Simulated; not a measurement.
# AlGaN2: a single-point run

Aim: a sound single-point run of AlGaN2. The structure is shown as the input types it.

Method: density functional or hybrid calculation with the settings of its input, plane waves (as first typed).

## (1) The starting structure

The structure is tetragonal, space group P-4m2 (No. 115). The conventional cell has a = 3.138 Å, b = 3.138 Å, c = 4.423 Å, α = 90.00°, β = 90.00°, γ = 90.00°. Around Al (site symmetry -4m2) lie 4 N at 1.89 Å. Around Ga (site symmetry -4m2) lie 4 N at 1.95 Å. N (site symmetry 2mm) has 2 Al at 1.89 Å and 2 Ga at 1.95 Å as nearest neighbours.

Coordinates:

```
Al Ga N
1.0
     3.13847    0.00000    0.00000
     0.00000    3.13847    0.00000
     0.00000    0.00000    4.42272
Al Ga N
1 1 2
Direct
  0.50000 0.50000 0.50000
  0.00000 0.00000 0.00000
  0.50000 0.00000 0.73909
  0.00000 0.50000 0.26091
```

## (2) Running it

input.yaml reads:

```yaml
crystal:
  lattice:
    - [3.1384692804, 0.0, 0.0]
    - [0.0, 3.1384692804, 0.0]
    - [0.0, 0.0, 4.4227211978]
  atoms:
    - { symbol: Al, position: [0.5, 0.5, 0.5] }
    - { symbol: Ga, position: [0.0, 0.0, 0.0] }
    - { symbol: "N", position: [0.5, 0.0, 0.7390927666] }
    - { symbol: "N", position: [0.0, 0.5, 0.2609072334] }
kpoints:
  mp_grid: { grid: [6, 6, 4] }
hamiltonian:
  xc: pbe
scf:
  occupations: { method: fixed }
  n_extra_bands: 5
  max_iter: 69
output:
  forces: true
  stress: true
  eigenvalues: true
basis:
  ecutrho_ratio: 2
```

Run with:

```
> dft run input.yaml --threads 4 --pin off --max-ram 4608MiB --backend cpu --events-out ev --progress --plain --runs-dir out
```

**Question.** How will this run end, and is anything wrong with its input?

The program finished normally, with warnings (cutoff below recommended). Its log warns: «basis.ecutrho_ratio = 2 (ecutrho = 840 eV) is below the records' recommended 1680 eV»

In the input, basis.ecutrho_ratio is 2. The density cutoff must be at least four times the energy cutoff of the waves.

Run again and compare: delete basis.ecutrho_ratio (the default then holds).

Timing: of two timed runs behind this (inputs of 4 atoms), the shorter needed 1.1 s of wall time and the longer 1.2 s, on 4 threads of Arm Neoverse N1. Among them: PBE single point, 1.2 s. The hosts were shared, and the program was a development build.
